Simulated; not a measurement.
# Ba2HfS4 (I4/mmm), zone-centre modes

All numbers below come from DFT PBE, scalar-relativistic, plane waves, PAW. The runs took a 420 eV cutoff, a Γ-centred 8×8×8 mesh and Gaussian smearing (0.05 eV). Spin–orbit coupling is left out, which can shift energies with elements as heavy as these. No spin polarisation.

Reference structure (relaxed at this level; it needn't be the usual structure):

```yaml
crystal:
  lattice:
    - [-2.48265, 2.48265, 7.89526]
    - [2.48265, -2.48265, 7.89526]
    - [2.48265, 2.48265, -7.89526]
  atoms:
    - { symbol: Ba, position: [0.35798, 0.35798, 0.00000] }
    - { symbol: Ba, position: [0.64202, 0.64202, 0.00000] }
    - { symbol: Hf, position: [0.00000, 0.00000, 0.00000] }
    - { symbol: S, position: [0.50000, 0.00000, 0.50000] }
    - { symbol: S, position: [0.00000, 0.50000, 0.50000] }
    - { symbol: S, position: [0.83739, 0.83739, 0.00000] }
    - { symbol: S, position: [0.16261, 0.16261, 0.00000] }
```

Harmonic modes by finite displacements of 0.02 Å, without the LO–TO term.

Question: At this geometry, is the structure stable against these modes?

Answer: Yes: no mode is imaginary beyond 10 cm⁻¹, and only the three translations lie near zero.

Question: List the wavenumbers in cm⁻¹.

Answer: 0, 0, 0, 47, 47, 50, 50, 78, 78, 102, 108, 115, 115, 126, 126, 139, 149, 255, 306, 349, 349.

Cost: 1 run of about 11 core-minutes, on Arm Neoverse V2 (shared hosts).